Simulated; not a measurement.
# TaN: the change of largest V_zz and pressure with volume scale

All results are calculated. Periodic Kohn-Sham DFT of a crystal at fixed atoms, scaled to volume_scale times the given cell; pressure positive in compression, energy less spherical unpolarised free atoms, largest_vzz the field gradient of largest size among the nuclei.

The cell before it is scaled or strained (space group P-6m2, No. 187):
```
TaN
1.0
      2.9380     0.0000     0.0000
     -1.4690     2.5444     0.0000
      0.0000     0.0000     2.8830
Ta N
1 1
Direct
  0.33333 0.66667 0.50000
  0.00000 0.00000 0.00000
```

Settings of every row: method all-electron PAW; functional PBE; relativity scalar; k mesh 12x12x10; filling fermi-dirac; smearing width 0.02 eV; nucleus gaussian.

Atom start moment: 0 on all atoms.

Limits: field gradient without spin-orbit coupling on heavy atoms; no gap: field gradients move with the k mesh; no spin-orbit coupling on heavy atoms.

| row | volume scale | V (Å³/atom) | largest V_zz (1e21 V/m^2) | pressure (GPa) |
| --- | --- | --- | --- | --- |
| 1 | 0.94 | 10.129 | 5.084 | 29.918 |
| 2 | 0.9405 | 10.135 | 5.092 | 29.675 |
| 3 | 0.98 | 10.56 | 5.613 | 12.342 |
| 4 | 0.99 | 10.668 | 5.768 | 8.497 |
| 5 | 1.01 | 10.884 | 6.003 | 1.383 |
| 6 | 1.02 | 10.991 | ? | ? |
| 7 | 1.06 | 11.422 | 6.504 | -13.45 |

Question: what largest V_zz and pressure should row 6 give?

Worked fit of largest V_zz. Take t = volume scale − 0.99. The shown rows have t = -0.05, -0.0495, -0.01, 0, 0.02, 0.07. Least squares give largest V_zz = 5.758 + 12.336 × t − 23.54 × t² 1e21 V/m^2; a straight line predicts inner rows, each left out in turn, worse (root mean square 0.05 against 0.017 1e21 V/m^2). The rows lie off it by 0.002, 0.002, -0.019, 0.010, 0.008, -0.002 (root mean square 0.0095 1e21 V/m^2). The withheld row has t = 0.03, so the fit gives 5.758 + 12.336 × (0.03) − 23.54 × (0.03)² = 6.107 1e21 V/m^2.

The calculation gave 6.113 1e21 V/m^2. The fit lies 0.006 1e21 V/m^2 (0.42 % of the column's range) below it; its largest miss of a shown row is 0.019 1e21 V/m^2.

Worked fit of pressure. Take u = (V_r/V)^(2/3) − 1 with V_r = 10.614 Å³ an atom, which is twice the finite (Eulerian) strain; such expansions in the strain, on which the Birch-Murnaghan equation of state is built, carry the rest volume and the bulk modulus. The shown rows have u = 0.03167, 0.03126, 0.00341, -0.00338, -0.01661, -0.04773. Least squares give pressure = 10.3936 + 566.998 × u + 1512.27 × u² + 2078 × u³ GPa; a parabola predicts inner rows, each left out in turn, worse (root mean square 0.038 against 0.016 GPa). The rows lie off it by -0.015, 0.016, -0.003, 0.003, 0.000, 0.000 (root mean square 0.0091 GPa). The pressure vanishes at u = -0.0193, or V = 10.93 Å³ an atom, and there the bulk modulus at fixed shape and fractions is B = −V dP/dV = (2/3)(1 + u) dP/du = 334 GPa. Letting shape and atoms relax would as a rule lower it, by much in layered, chain or molecular crystals. The withheld row has u = -0.023, so the fit gives 10.3936 + 566.998 × (-0.023) + 1512.27 × (-0.023)² + 2078 × (-0.023)³ = -1.873 GPa.

The calculation gave -1.903 GPa. The fit lies 0.030 GPa (1.6 % of the value, 0.069 % of the column's range) above it; its largest miss of a shown row is 0.016 GPa.

Time and hardware: 7 timed runs behind this (inputs of 2 atoms) needed 26 to 28 s of wall time each (median 27 s), on one thread of Arm Neoverse V2. Launch command: `dft run input.yaml --threads 1 --pin off --max-ram 3072MiB --backend cpu --events-out ev --progress --plain --runs-dir out`. The hosts were shared with other jobs. The program was a development build.
